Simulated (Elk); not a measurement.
## Deep levels in K

```yaml
crystal:
  lattice:
    - [4.31044, 0.00000, 0.00000]
    - [0.00000, 4.31044, 0.00000]
    - [0.00000, 0.00000, 4.31044]
  atoms:
    - { symbol: K, position: [0.00000, 0.00000, 0.00000] }
```

The cell is the one relaxed in the Materials Project (mp-998881), not relaxed further here; entries there can be hypothetical.

Level of theory: DFT, PBE, all-electron APW+lo, Dirac cores, scalar-relativistic bands in Elk 11.2.3 with local patches.

Settings: a Γ-centred 8×8×8 k mesh, Fermi–Dirac smearing of 0.0544 eV, R·Kmax = 8 on the mean sphere radius, lmax = 10, no spin polarisation; local orbitals for empty d or f shells were added to the species files; no run of a second program bears this one out, and levels, gaps and moments can depend on Elk's basis and start.

Levels are Kohn–Sham eigenvalues in eV below the Fermi level. Cores are solved by the Dirac equation on point nuclei, without Breit or QED terms; the bands are scalar-relativistic. These are initial-state values: measured binding energies are usually larger (except deep s levels of the heaviest atoms), while splittings and shifts carry over better.

K (sphere radius 2.40 bohr, 17.57 e inside): 1s 3518.8, 2s 350.34, 2p1/2 278.98, 2p3/2 276.09

What are the spin–orbit splittings of the core shells of K?

2p 2.9 eV.

Cost: the Elk run behind this took 27 s (wall time) on one thread of Intel Xeon Platinum 8488C (Sapphire Rapids). The command was `OMP_NUM_THREADS=1 elk`. The host was shared with other jobs.
